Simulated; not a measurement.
# CdO (Monteponite) (Fm-3m): further runs

The runs below take CdO (Monteponite) through single point, relaxation of cell and atoms, with PBE, PBE+D3(BJ), PBE+D4.

Program: an electronic-structure code. These are calculated values, not measurements. Logs are shortened: lines on timing, memory, paths and dates and some standing lists are left out, and cuts for length are marked.

## (1) Starting point

Symmetry: Fm-3m, No. 225, cubic system. Conventional cell: a = 4.699 Å, b = 4.699 Å, c = 4.699 Å, α = 90.00°, β = 90.00°, γ = 90.00°. Around Cd (site symmetry m-3m) lie 6 O at 2.35 Å. Around O (site symmetry m-3m) lie 6 Cd at 2.35 Å.

## (2) Single point, PBE

Input file input.yaml:

```yaml
crystal:
  lattice:
    - [0.0, 2.3495, 2.3495]
    - [2.3495, 0.0, 2.3495]
    - [2.3495, 2.3495, 0.0]
  atoms:
    - { symbol: Cd, position: [0.0, 0.0, 0.0] }
    - { symbol: O, position: [0.5, 0.5, 0.5] }
hamiltonian:
  xc: pbe
  pseudopotentials: { kind: paw }
kpoints:
  mp_grid: { grid: [10, 10, 10] }
scf:
  occupations: { method: gaussian, width: 0.028 }
output:
  forces: true
  stress: true
  eigenvalues: true
```

Potentials or basis: built-in PAW.

The run is started by

```console
> dft run input.yaml --threads 2 --pin off --max-ram 5632MiB --backend cpu --events-out ev --progress --plain --runs-dir out
```

Output:

```text
Warning: RAYON_NUM_THREADS=2 ignored (pool sized by the plan → 2); use --threads N
Engine: dft, aarch64-unknown-linux-gnu
Pseudopotentials: kind: paw
Pseudopotential: Cd, paw, valence charge 20, recommended cutoff 420 eV (normal), Cd.paw
Pseudopotential: O, paw, valence charge 6, recommended cutoff 420 eV (normal), O.paw
Functional definition: PBE
  parameter kappa = 0.804
  parameter beta = 0.06672455060314922
  exchange = pbe_x(kappa = kappa, mu = beta*pi^2/3)
  correlation = pbe_c(beta = beta)
Crystal: 2 atoms, lattice volume = 25.939 Å³
Basis set: ecut = 420 eV, 531 PW (Γ), exchange–correlation on 48×48×48 points (8 copies of the dense FFT grid, shifted against one another)
Bands: 17, of which v1, the nominal top of the filled ones, is band 13 counted from 1 (12 counted from 0)
Symmetry: 48 space group operations
Space group: Fm-3m (ITA 225), of the structure as read, at distance tolerance 3.0e-5 Å
k-points: 47 of 1000
Non-local potential: Cd, projectors of the file, l = 0: 3, l = 1: 2, l = 2: 2, l = 3: 1
Non-local potential: O, projectors of the file, l = 0: 2, l = 1: 2, l = 2: 1
PAW form: soft (Blöchl's): semilocal exchange-correlation on the pseudo side does not see the compensation charge
PAW one-centre angular grid: Cd, 590 points (default); XC on 64 Gauss nodes
PAW one-centre angular grid: O, 110 points (default); XC on 64 Gauss nodes
Initial density: superposition of atomic densities (neutral atoms: chi_scale 0, normalization atom), corrected by the library's trained network
Initial wavefunctions: pseudopotential atomic-orbital guess
Functional: x = pbe(κ = 0.804, μ = 0.2195149727645171), c = pbe(β = 0.06672455060314922)
SCF iter   1: F=—  HF=-8821.419397 eV  |F-HF|=—  |Δ(HF+E_count)|=         —  Δρ=1.08e-3  dr2=1.63e-4  ethr=1.77e-3  ⟨swp⟩=5.3  Hψ=3640  notcnv=0
preconditioner: auto → none  [insulator: Δε(μ)=0.613 eV  Ē_g=15.449 eV  σ=0.028 eV  W_gap=0.88  n_scr=14 (ndim 8)  ℏωp=30.9 eV  f_vac=0.000  D(μ)=0.17/eV (n_scr^D=0)  ε∞_Penn≈5.0]
SCF iter   2: F=—  HF=-8821.419765 eV  |F-HF|=—  |Δ(HF+E_count)|=   3.69e-4  Δρ=3.56e-4  dr2=8.78e-6  ethr=6.29e-7  ⟨swp⟩=2.7  Hψ=1755  notcnv=0
SCF iter   3: F=—  HF=-8821.419812 eV  |F-HF|=—  |Δ(HF+E_count)|=   4.67e-5  Δρ=1.52e-4  dr2=1.51e-6  ethr=3.38e-8  ⟨swp⟩=2.4  Hψ=1205  notcnv=0
iter 4 did not close the SCF: its close was put off for the readings that it lacked (scf_convergence_deferred on its scf_iter line)
SCF iter   4: F=-8821.419820 eV  HF=-8821.419819 eV  |F-HF|=5.86e-8  |Δ(HF+E_count)|=   7.36e-6  Δρ=1.69e-5  dr2=2.66e-8  ethr=5.81e-9  ⟨swp⟩=2.0  Hψ=1223  notcnv=0
iter 5 did not close the SCF: its close was put off for the readings that it lacked (scf_convergence_deferred on its scf_iter line)
SCF iter   5: F=-8821.419820 eV  HF=-8821.419820 eV  |F-HF|=4.49e-10  |Δ(HF+E_count)|=   6.83e-8  Δρ=2.43e-6  dr2=7.75e-10  ethr=1.02e-10  ⟨swp⟩=2.0  Hψ=1223  notcnv=0
SCF iter   6: F=-8821.419820 eV  HF=-8821.419820 eV  |F-HF|=1.82e-12  |Δ(HF+E_count)|=  8.35e-10  Δρ=3.11e-7  dr2=1.90e-11  ethr=2.98e-12  ⟨swp⟩=1.0  Hψ=2210  notcnv=0
SCF 1 converged in 6 iterations: F = -8821.419820 eV  dr2 = 1.90e-11
SCF converged after 6 iterations
Free energy (F): -8821.419820 eV
Harris-Foulkes:  -8821.419820 eV  (|F-HF|=1.82e-12)
Internal energy: -8821.419752 eV  (E = F + TS)
E sigma→0 (E₀):  -8821.419786 eV
Entropy (-TS):   -0.000067 eV (-0.034 meV/atom)
Fermi energy:    12.718838 eV
--- Per-component energies (eV) ---
  E_band       = -351.856809
  E_kinetic    = 680.119007
  E_local      = -3035.266134  (includes V_loc(G=0)·N_el)
  E_nonlocal   = 83.883530
  E_hartree    = 1406.932831
  E_xc         = -250.364387
  E_vxc        = -315.644279  (∫ρ·V_xc dr)
  E_paw        = -4243.126913  (= ΣΔE_a)
  E_vpaw       = -578.816888  (= ΣTr[D̂ρ^β])
  E_aug_tail   = 0.002387  (compensation charges beyond the density's cutoff)
  E_ewald      = -3463.600073
  E_smearing   = -0.000067  (= −TS)
  E_closure    = -0.000000  (closes the sum)
  Σ components = -8821.419820   (vs F -8821.419820, Δ=0.00e0)
--- Forces (eV/Å), atoms counted from 1 ---
  atom   1  Cd    -0.00000000     0.00000000     0.00000000
  atom   2  O      0.00000000    -0.00000000    -0.00000000
  max |Σ_I F_I| component: 1.91e-29 eV/Å
--- Stress (GPa, compression-positive) ---
        6.084333      -0.000000      -0.000000
        0.000000       6.084333      -0.000000
       -0.000000      -0.000000       6.084333
  P = ⅓ Tr σ = 6.0843 GPa (60.843 kbar)
--- Band table (eV; the first three rows and the last of 47) ---
  k-point 0: bands = ["-87.7088", "-48.7998", "-48.7998", "-48.7998", "-4.6626", "5.9952", "5.9952", "5.9952", "6.2998", "6.2998", "11.3346", "11.3346", "11.3346", "12.2877", "27.2143", "29.7353", "29.7353"]
  k-point 1: bands = ["-87.7087", "-48.8014", "-48.8001", "-48.8001", "-4.5937", "5.9546", "6.0116", "6.0116", "6.2321", "6.2321", "10.4658", "11.4752", "11.4752", "13.3050", "26.1751", "28.8753", "28.8753"]
  k-point 2: bands = ["-87.7085", "-48.8056", "-48.8007", "-48.8007", "-4.4075", "5.8006", "5.8950", "5.8950", "6.2365", "6.2365", "9.5557", "11.8281", "11.8281", "14.6784", "23.9693", "27.3282", "27.3282"]
  k-point 46: bands = ["-87.7075", "-48.8124", "-48.8096", "-48.8065", "-3.9277", "5.7390", "5.8731", "6.0331", "6.6862", "6.8945", "9.4004", "9.9640", "10.7980", "18.4425", "21.4090", "21.9352", "23.7690"]
```

It took 0.76 s on 2 threads of Arm Neoverse V1, shared host; peak memory 0.28 GiB.

What came out:

| Quantity | Value |
| --- | --- |
| Free energy | -8821.4198 eV |
| Pressure | 6.1 GPa |
| Band gap on the k mesh | none (metal or under the smearing width) |

Levels at points of the mesh, in eV from the Fermi level:
```
             k point  band 9  band 10  band 11  band 12  band 13  band 14  band 15  band 16  band 17
  (0.00, 0.00, 0.00)   -6.42    -6.42    -1.38    -1.38    -1.38    -0.43    14.50    17.02    17.02
 (0.00, 0.00, -0.50)   -6.17    -6.17    -3.82    -0.02    -0.02     4.42     7.30    11.86    11.86
(0.00, -0.50, -0.50)   -6.03    -5.72    -4.34    -2.34    -2.34     3.90     8.50    11.22    13.28
```

Caveat: the pressure holds a Pulay correction of +0.5 GPa for the finite cutoff; this crystal is a semiconductor, whose small gap the functional closes, so the metal is an error of the method.

## (3) Relaxation of cell and atoms, PBE+D3(BJ)

input.yaml, as its differences from that of step 2:

```diff
@@ -11,2 +11,3 @@
   pseudopotentials: { kind: paw }
+  dispersion: d3bj
 kpoints:
@@ -14,3 +15,3 @@
 scf:
-  occupations: { method: gaussian, width: 0.028 }
+  occupations: { method: fermi_dirac, width: 0.05 }
 output:
@@ -18,2 +19,5 @@
   stress: true
-  eigenvalues: true
+relax:
+  f_tol: 0.01
+  max_steps: 40
+  cell: { stress_tol: 0.05 }
```

Potentials or basis: built-in PAW.

The run is started by

```console
> dft run input.yaml --threads 2 --pin off --max-ram 5632MiB --backend cpu --events-out ev --progress --plain --runs-dir out
```

Output:

```text
Warning: RAYON_NUM_THREADS=2 ignored (pool sized by the plan → 2); use --threads N
[... 9 set-up lines as earlier in the session ...]
Crystal: 2 atoms, lattice volume = 25.939 Å³
Basis set: ecut = 420 eV, 531 PW (Γ), exchange–correlation on 48×48×48 points (8 copies of the dense FFT grid, shifted against one another)
Bands: 17, of which v1, the nominal top of the filled ones, is band 13 counted from 1 (12 counted from 0)
[... 2 set-up lines as earlier in the session ...]
k-points: 47 of 1000
[... 8 set-up lines as earlier in the session ...]
SCF iter   1: F=—  HF=-8822.007774 eV  |F-HF|=—  |Δ(HF+E_count)|=         —  Δρ=1.08e-3  dr2=1.64e-4  ethr=1.77e-3  ⟨swp⟩=5.3  Hψ=3574  notcnv=0
preconditioner: auto → none  [insulator: Δε(μ)=0.613 eV  Ē_g=15.449 eV  σ=0.050 eV  W_gap=0.96  n_scr=14 (ndim 8)  ℏωp=30.9 eV  f_vac=0.000  D(μ)=0.04/eV (n_scr^D=0)  ε∞_Penn≈5.0]
SCF iter   2: F=—  HF=-8822.008142 eV  |F-HF|=—  |Δ(HF+E_count)|=   3.68e-4  Δρ=3.66e-4  dr2=1.02e-5  ethr=6.30e-7  ⟨swp⟩=2.7  Hψ=1771  notcnv=0
SCF iter   3: F=—  HF=-8822.008187 eV  |F-HF|=—  |Δ(HF+E_count)|=   4.50e-5  Δρ=1.73e-4  dr2=2.09e-6  ethr=3.91e-8  ⟨swp⟩=2.0  Hψ=1258  notcnv=0
iter 4 did not close the SCF: its close was put off for the readings that it lacked (scf_convergence_deferred on its scf_iter line)
SCF iter   4: F=-8822.008197 eV  HF=-8822.008197 eV  |F-HF|=5.24e-8  |Δ(HF+E_count)|=   9.46e-6  Δρ=1.79e-5  dr2=3.86e-8  ethr=8.02e-9  ⟨swp⟩=2.0  Hψ=1223  notcnv=0
[... 69 lines left out ...]
SCF iter   5: F=-8822.011616 eV  HF=-8822.011616 eV  |F-HF|=1.82e-12  |Δ(HF+E_count)|=  3.64e-12  Δρ=1.21e-7  dr2=1.17e-12  ethr=1.00e-12  ⟨swp⟩=1.0  Hψ=799  notcnv=0
iter 6 did not close the SCF: its close was put off for the readings that it lacked (scf_convergence_deferred on its scf_iter line)
SCF iter   6: F=-8822.011616 eV  HF=-8822.011616 eV  |F-HF|=1.82e-12  |Δ(HF+E_count)|=  1.82e-12  Δρ=7.97e-8  dr2=5.06e-13  ethr=1.00e-12  ⟨swp⟩=1.0  Hψ=799  notcnv=0
SCF iter   7: F=-8822.011616 eV  HF=-8822.011616 eV  |F-HF|=1.82e-12  |Δ(HF+E_count)|=  3.64e-12  Δρ=5.46e-8  dr2=2.37e-13  ethr=1.00e-12  ⟨swp⟩=2.0  Hψ=2398  notcnv=0
SCF 6 converged in 7 iterations: F = -8822.011616 eV  dr2 = 2.37e-13
relax step   6: F+E_penalty+E_count = -8822.01161599 eV  Δ(F+E_penalty+E_count) = +1.819e-12 eV  max|allowed force component| = 4.786e-29 eV/Å  Δτ_max = 0.0000 Å  P = +0.002 GPa  Ω = 26.399 Å³  stress off target by 2.36e-3 GPa  SCF on the basis re-selected at this cell (its energy is not comparable with the rows above)  (7 SCF iters)
basis re-selected at this cell: Δ(F+E_penalty+E_count) = +1.819e-12 eV, ΔP = +0.001 GPa vs the last step (what re-selecting the basis moved, of the pressure what is left beyond the Pulay correction that the steps carried, after the strain that the cell walked since its last selection, with what the two solves' SCF thresholds leave and, on support functions, any second-order correction that the steps lacked; it is no measure of the basis error at this ecutwfc). This SCF's stress stands 2.36e-3 GPa from its target on what of the cell is left free (relax.cell.stress_tol is 5.00e-2 GPa) and its largest allowed force component is 4.79e-29 eV/Å (relax.f_tol is 1.00e-2 eV/Å): within both
SCF converged after 7 iterations
Free energy (F): -8822.011616 eV
Harris-Foulkes:  -8822.011616 eV  (|F-HF|=1.82e-12)
Internal energy: -8822.011075 eV  (E = F + TS)
E sigma→0 (E₀):  -8822.011346 eV
Entropy (-TS):   -0.000541 eV (-0.270 meV/atom)
Fermi energy:    12.512017 eV
--- Per-component energies (eV) ---
  E_band       = -360.015891
  E_kinetic    = 679.517582
  E_local      = -3067.077726  (includes V_loc(G=0)·N_el)
  E_nonlocal   = 83.814617
  E_hartree    = 1418.916179
  E_xc         = -250.161879
  E_vxc        = -315.360645  (∫ρ·V_xc dr)
  E_paw        = -4243.055288  (= ΣΔE_a)
  E_vpaw       = -578.744445  (= ΣTr[D̂ρ^β])
  E_aug_tail   = 0.002352  (compensation charges beyond the density's cutoff)
  E_ewald      = -3443.389072
  E_disp       = -0.577841  (pairwise vdW)
  E_smearing   = -0.000541  (= −TS)
  E_closure    = 0.000000  (closes the sum)
  Σ components = -8822.011616   (vs F -8822.011616, Δ=0.00e0)
--- Forces (eV/Å), atoms counted from 1 ---
  atom   1  Cd    -0.00000000     0.00000000     0.00000000
  atom   2  O      0.00000000    -0.00000000    -0.00000000
  max |Σ_I F_I| component: 7.26e-29 eV/Å
--- Stress (GPa, compression-positive) ---
        0.002364      -0.000000      -0.000000
       -0.000000       0.002364      -0.000000
       -0.000000      -0.000000       0.002364
  P = ⅓ Tr σ = 0.0024 GPa (0.024 kbar)
--- Relaxed structure (4 steps of the walk, 4 accepted, 2 SCFs on fresh bases) ---
  F+E_penalty+E_count = -8822.01161599 eV   max|allowed force component| = 4.786e-29 eV/Å   (the final SCF, on the basis selected at the relaxed cell)
  cell:  # Å, volume = 26.3986 Å³
    - [-2.706916392475782e-34, 2.3632904102278873, 2.3632904102278873]
    - [2.3632904102278873, -1.4075965240874066e-33, 2.3632904102278873]
    - [2.3632904102278873, 2.3632904102278873, -8.885054982361685e-34]
  atoms:
    - { symbol: Cd, position: [1.6010137998233315e-36, -4.269370133010095e-37, -1.494279546510092e-36] }
    - { symbol: O, position: [0.49999999999999994, 0.49999999999999994, 0.49999999999999994] }
```

It took 3.9 s on 2 threads of Arm Neoverse V1, shared host; peak memory 0.29 GiB.

Results:

```yaml
Free_energy: -8822.0116 eV
Relaxed_volume: 13.20 Å³/atom
Relaxed_cell: a = 3.342 Å, b = 3.342 Å, c = 3.342 Å, α = 60.00°, β = 60.00°, γ = 60.00°
Space_group_after_relaxing_to_0.05_Å: Fm-3m (No. 225)
Energy_gained_by_relaxing: 1.7 meV/atom
Ionic_steps: 6
Pressure_after_relaxing: 0.0 GPa
```

The path:
```
step  energy change (eV)  largest force (eV/Å)  volume (Å³)
   1              0.0000                0.0000        25.94
   2             -0.0015                0.0000        26.47
   3             -0.0019                0.0000        26.39
   4             -0.0035                0.0000        26.39
   5             -0.0034                0.0000        26.40
   6             -0.0034                0.0000        26.40
```

Final structure:
```
CELL_PARAMETERS angstrom
0.00000 2.36329 2.36329
2.36329 0.00000 2.36329
2.36329 2.36329 0.00000
ATOMIC_POSITIONS crystal
Cd 0.00000 0.00000 0.00000
O 0.50000 0.50000 0.50000
```

Caveat: the plane-wave basis is chosen anew once the cell has moved, so the energies of steps on either side of that aren't comparable; the pressure holds a Pulay correction of +0.5 GPa for the finite cutoff. Zero-point motion and thermal expansion aren't in these numbers.

(Continued in part 2 of 2.)
